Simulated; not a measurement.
# LiMoO2 (R-3m): equation of state, part 2 of 2

The steps go on from the part before.

## (6) Single point, PBE, 9.06 Å³/atom (volume scaled by 1.02)

File input.yaml:

```yaml
crystal:
  lattice:
    - [1.3938051148, 0.8047137582, 5.3852645468]
    - [-1.3938051148, 0.8047137582, 5.3852645468]
    - [0.0, -1.6094275165, 5.3852645468]
  atoms:
    - { symbol: Mo, position: [0.0, 0.0, 0.0] }
    - { symbol: O, position: [0.75360679, 0.75360679, 0.75360679] }
    - { symbol: O, position: [0.24639321, 0.24639321, 0.24639321] }
    - { symbol: Li, position: [0.5, 0.5, 0.5] }
hamiltonian:
  xc: pbe
  pseudopotentials: { kind: paw }
kpoints:
  mp_grid: { grid: [11, 11, 11] }
scf:
  occupations: { method: fermi_dirac, width: 0.05 }
output:
  forces: true
  stress: true
  eigenvalues: true
```

Potentials or basis: built-in PAW.

Started as:

```bash
> dft run input.yaml --threads 2 --pin off --max-ram 5120MiB --backend cpu --events-out ev --progress --plain --runs-dir out
```

Run time: 4.6 s. Hardware: 2 threads of Intel Xeon at 2.70GHz, shared host; peak memory 0.4 GiB.

The run converged. Its results:

```yaml
Free_energy: -6298.0029 eV
Pressure: -0.3 GPa
Largest_force: 0.248 eV/Å
Band_gap_on_the_k_mesh: none (metal or under the smearing width)
```

Caveat: the pressure holds a Pulay correction of +0.7 GPa for the finite cutoff; an odd number of electrons without spin polarisation forces a metal; a magnetic or distorted state may lie lower.

## (7) Single point, PBE, 9.24 Å³/atom (volume scaled by 1.04)

input.yaml: that of step 6 with these lines changed.

```diff
@@ -2,5 +2,5 @@
   lattice:
-    - [1.3938051148, 0.8047137582, 5.3852645468]
-    - [-1.3938051148, 0.8047137582, 5.3852645468]
-    - [0.0, -1.6094275165, 5.3852645468]
+    - [1.4028560509, 0.8099393187, 5.4202347769]
+    - [-1.4028560509, 0.8099393187, 5.4202347769]
+    - [0.0, -1.6198786373, 5.4202347769]
   atoms:
```

Started as:

```bash
> dft run input.yaml --threads 2 --pin off --max-ram 5120MiB --backend cpu --events-out ev --progress --plain --runs-dir out
```

It took 3.1 s on 2 threads of Intel Xeon at 2.70GHz, shared host; peak memory 0.41 GiB.

The run converged. Its results:

| Item | Value |
| --- | --- |
| Free energy | -6297.9921 eV |
| Pressure | -4.5 GPa |
| Largest force | 0.474 eV/Å |
| Band gap on the k mesh | none (metal or under the smearing width) |

Caveat: the pressure holds a Pulay correction of +0.6 GPa for the finite cutoff; an odd number of electrons without spin polarisation forces a metal; a magnetic or distorted state may lie lower.

## (8) Single point, PBE, 9.42 Å³/atom (volume scaled by 1.06)

input.yaml: that of step 7 with these lines changed.

```diff
@@ -2,5 +2,5 @@
   lattice:
-    - [1.4028560509, 0.8099393187, 5.4202347769]
-    - [-1.4028560509, 0.8099393187, 5.4202347769]
-    - [0.0, -1.6198786373, 5.4202347769]
+    - [1.4117916807, 0.8150983069, 5.4547594962]
+    - [-1.4117916807, 0.8150983069, 5.4547594962]
+    - [0.0, -1.6301966139, 5.4547594962]
   atoms:
```

Potentials or basis: built-in PAW.

Started as:

```bash
> dft run input.yaml --threads 2 --pin off --max-ram 5120MiB --backend cpu --events-out ev --progress --plain --runs-dir out
```

Standard output:

```text
Warning: RAYON_NUM_THREADS=2 ignored (pool sized by the plan → 2); use --threads N
basis.fft_grid_basis auto: the FFT boxes are laid along the combinations [[1, 0, -1], [0, 1, -1], [0, 0, 1]] of the cell's own vectors, 2.824, 2.824 and 5.693 Å long. The dense box has 20×20×40 points. Along the cell's own vectors, as sized, it would have 40×40×40, 4.00 times as many. Of the 12 symmetry operations that the crystal satisfies within crystal.symmetry.tolerance (time reversal apart; of a slab, those that keep its plane) the dense box along the cell's own vectors carries 12, and the one as laid loses 8 of those. basis.fft_grid_basis: typed keeps the cell's own vectors: state it where this run's energies or levels are differenced outside the engine with another run's, or held beside a run that keeps those vectors.
Engine: dft, x86_64-unknown-linux-gnu
Pseudopotentials: kind: paw
Pseudopotential: Mo, paw, valence charge 14, recommended cutoff 420 eV (normal), Mo.paw
Pseudopotential: O, paw, valence charge 6, recommended cutoff 420 eV (normal), O.paw
Pseudopotential: Li, paw, valence charge 3, recommended cutoff 420 eV (normal), Li.paw
Functional definition: PBE
  parameter kappa = 0.804
  parameter beta = 0.06672455060314922
  exchange = pbe_x(kappa = kappa, mu = beta*pi^2/3)
  correlation = pbe_c(beta = beta)
Crystal: 4 atoms, lattice volume = 37.662 Å³
Basis set: ecut = 420 eV, 745 PW (Γ), FFT grids on a1−a3, a2−a3, a3, exchange–correlation on 40×40×80 points (8 copies of the dense FFT grid, shifted against one another)
Bands: 19, of which v1, the nominal top of the filled ones, is band 15 counted from 1 (14 counted from 0)
Symmetry: 12 space group operations
Space group: R-3m (ITA 166), of the structure as read, at distance tolerance 3.4e-5 Å
k-points: 146 of 1331
Non-local potential: Mo, projectors of the file, l = 0: 3, l = 1: 2, l = 2: 2, l = 3: 1
Non-local potential: O, projectors of the file, l = 0: 2, l = 1: 2, l = 2: 1
Non-local potential: Li, projectors of the file, l = 0: 3, l = 1: 2, l = 2: 1
PAW form: soft (Blöchl's): semilocal exchange-correlation on the pseudo side does not see the compensation charge
PAW one-centre angular grid: Mo, 590 points (default); XC on 64 Gauss nodes
PAW one-centre angular grid: O, 110 points (default); XC on 64 Gauss nodes
PAW one-centre angular grid: Li, 110 points (default); XC on 64 Gauss nodes
Initial density: superposition of atomic densities (neutral atoms: chi_scale 0, normalization atom), corrected by the library's trained network
Initial wavefunctions: pseudopotential atomic-orbital guess
Functional: x = pbe(κ = 0.804, μ = 0.2195149727645171), c = pbe(β = 0.06672455060314922)
SCF iter   1: F=—  HF=-6297.981192 eV  |F-HF|=—  |Δ(HF+E_count)|=         —  Δρ=1.20e-2  dr2=9.69e-2  ethr=1.77e-3  ⟨swp⟩=5.9  Hψ=13294  notcnv=0
preconditioner: auto → none  [insulator: Δε(μ)=0.134 eV  Ē_g=11.053 eV  σ=0.050 eV  W_gap=0.56  n_scr=10 (ndim 8)  ℏωp=26.4 eV  f_vac=0.000  D(μ)=0.85/eV (n_scr^D=2)  ε∞_Penn≈6.7]
SCF iter   2: F=—  HF=-6297.964488 eV  |F-HF|=—  |Δ(HF+E_count)|=   1.67e-2  Δρ=4.98e-3  dr2=9.91e-3  ethr=3.34e-4  ⟨swp⟩=2.0  Hψ=4524  notcnv=0  defer=20
SCF iter   3: F=—  HF=-6297.963544 eV  |F-HF|=—  |Δ(HF+E_count)|=   9.43e-4  Δρ=1.21e-3  dr2=3.81e-4  ethr=3.42e-5  ⟨swp⟩=2.1  Hψ=3911  notcnv=0  defer=20
SCF iter   4: F=—  HF=-6297.963548 eV  |F-HF|=—  |Δ(HF+E_count)|=   3.91e-6  Δρ=4.11e-4  dr2=2.03e-5  ethr=1.31e-6  ⟨swp⟩=2.0  Hψ=3830  notcnv=0  defer=20
SCF iter   5: F=—  HF=-6297.963558 eV  |F-HF|=—  |Δ(HF+E_count)|=   1.02e-5  Δρ=4.20e-5  dr2=3.05e-7  ethr=6.99e-8  ⟨swp⟩=2.2  Hψ=4110  notcnv=0  defer=20
SCF iter   6: F=-6297.963558 eV  HF=-6297.963558 eV  |F-HF|=2.04e-8  |Δ(HF+E_count)|=   2.40e-7  Δρ=9.04e-6  dr2=1.01e-8  ethr=3.45e-10  ⟨swp⟩=5.7  Hψ=12267  notcnv=0
SCF 1 converged in 6 iterations: F = -6297.963558 eV  dr2 = 1.01e-8
SCF converged after 6 iterations
Free energy (F): -6297.963558 eV
Harris-Foulkes:  -6297.963558 eV  (|F-HF|=2.04e-8)
Internal energy: -6297.955205 eV  (E = F + TS)
E sigma→0 (E₀):  -6297.959382 eV
Entropy (-TS):   -0.008354 eV (-2.088 meV/atom)
Fermi energy:    13.206111 eV
--- Per-component energies (eV) ---
  E_band       = -191.387340
  E_kinetic    = 813.043812
  E_local      = -1872.733521  (includes V_loc(G=0)·N_el)
  E_nonlocal   = 205.042872
  E_hartree    = 660.957531
  E_xc         = -342.201946
  E_vxc        = -431.772622  (∫ρ·V_xc dr)
  E_paw        = -3537.634419  (= ΣΔE_a)
  E_vpaw       = -226.886560  (= ΣTr[D̂ρ^β])
  E_aug_tail   = 0.004780  (compensation charges beyond the density's cutoff)
  E_ewald      = -2224.434314
  E_smearing   = -0.008354  (= −TS)
  E_closure    = -0.000000  (closes the sum)
  Σ components = -6297.963558   (vs F -6297.963558, Δ=0.00e0)
--- Forces (eV/Å), atoms counted from 1 ---
  atom   1  Mo     0.00000000    -0.00000000     0.00000000
  atom   2  O      0.00000000     0.00000000    -0.68219555
  atom   3  O      0.00000000    -0.00000000     0.68219555
  atom   4  Li     0.00000000     0.00000000    -0.00000000
  max |Σ_I F_I| component: 1.11e-16 eV/Å
--- Stress (GPa, compression-positive) ---
       -7.726813       0.000000       0.000000
        0.000000      -7.726813       0.000000
        0.000000       0.000000      -9.480375
  P = ⅓ Tr σ = -8.3113 GPa (-83.113 kbar)
--- Band table (eV; the first three rows and the last of 146) ---
  k-point 0: bands = ["-48.8984", "-31.9973", "-23.0606", "-22.4128", "-22.4128", "-6.7681", "-5.7843", "5.4694", "8.4236", "8.4236", "9.3996", "10.4717", "10.4717", "11.5045", "12.7104", "12.7104", "15.7662", "15.7662", "17.0250"]
  k-point 1: bands = ["-48.8860", "-31.9945", "-23.0416", "-22.5050", "-22.4327", "-6.6709", "-5.7874", "5.6648", "8.0090", "8.4850", "9.5886", "9.9252", "10.2918", "11.6091", "12.6258", "12.9229", "15.6463", "15.8260", "17.4315"]
  k-point 2: bands = ["-48.8525", "-31.9870", "-22.9905", "-22.7470", "-22.4855", "-6.4157", "-5.7883", "6.1212", "7.4856", "8.5630", "8.6940", "9.5487", "9.9891", "11.5830", "12.7340", "13.4428", "15.6371", "15.9827", "18.3884"]
  k-point 145: bands = ["-48.8860", "-31.9947", "-23.0412", "-22.5050", "-22.4327", "-6.5055", "-5.9829", "6.3938", "7.4411", "8.5308", "8.8725", "9.8180", "10.2142", "12.1499", "12.6833", "12.9355", "15.5927", "15.8393", "18.0166"]
```

Wall time 3.4 s (2 threads of Intel Xeon at 2.70GHz, shared host); peak memory 0.41 GiB.

What came out:

| Item | Value |
| --- | --- |
| Free energy | -6297.9636 eV |
| Pressure | -8.3 GPa |
| Largest force | 0.682 eV/Å |
| Band gap on the k mesh | none (metal or under the smearing width) |

Caveat: the pressure holds a Pulay correction of +0.6 GPa for the finite cutoff; an odd number of electrons without spin polarisation forces a metal; a magnetic or distorted state may lie lower.

## (9) Equation of state, PBE

Potentials or basis: built-in PAW.

This step only gathers the single runs of the series.

What came out:

```
Equilibrium volume                        : 9.05 Å³/atom
Bulk modulus at fixed shape and positions : 229 GPa
Pressure derivative of the bulk modulus   : 4.4
```

Energy against volume, from the lowest point:
```
volume (Å³/atom)  energy (meV/atom)
           8.350              44.70
           8.527              23.98
           8.705              10.05
           8.883               2.28
           9.060               0.00
           9.238               2.70
           9.416               9.83
```

Caveat: the cell was scaled at fixed shape and fractional positions, which overstates the stiffness of a crystal with free parameters, most of all of layers and chains.
